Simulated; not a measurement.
CuI: the effect of functional

CuI:

```
CELL_PARAMETERS angstrom
4.09020 0.00000 0.00000
0.00000 4.09020 0.00000
0.00000 0.00000 6.55146
ATOMIC_POSITIONS crystal
I 0.00000 0.50000 0.74303
I 0.50000 0.00000 0.25697
Cu 0.00000 0.00000 0.00000
Cu 0.50000 0.50000 0.00000
```

Measurements of this composition are mostly on another form, of space group No. 216.

Alike in all runs:

* Program: an electronic-structure code
* Task: band structure
* Potentials or basis: all-electron LAPW, scalar-relativistic
* Cutoff: 255 eV (chosen from the basis error)
* Basis error allowed: 0.002 eV/atom
* k mesh: 7 × 7 × 4
* Occupations: fermi-dirac, width 0.05 eV
* Spin: no spin polarisation

```csv
functional,gap on the mesh (eV),pressure (GPa),largest force (eV/Å)
LDA,?,?,?
PBEsol,1.49,-1.7,0.23
r2SCAN,2.09,0.2,0.01
```

Task: What does the run with functional LDA give?

Result: gap on the mesh 1.41 eV; pressure -3.6 GPa; largest force 0.49 eV/Å.

Caveats: spin-orbit coupling is left out, which moves the levels of the heavy elements; this functional lacks dispersion, which binds the layers, so the pressure and a relaxed spacing across them are unreliable (some runs).

Wall times with 4 atoms in the input: LDA band structure, 50 s; PBEsol band structure, 51 s; r2SCAN band structure, 56 s. They ran on 2 threads of Arm Neoverse V1. The times give a sense of scale, and aren't a controlled comparison. The hosts were shared, and the program was a development build.
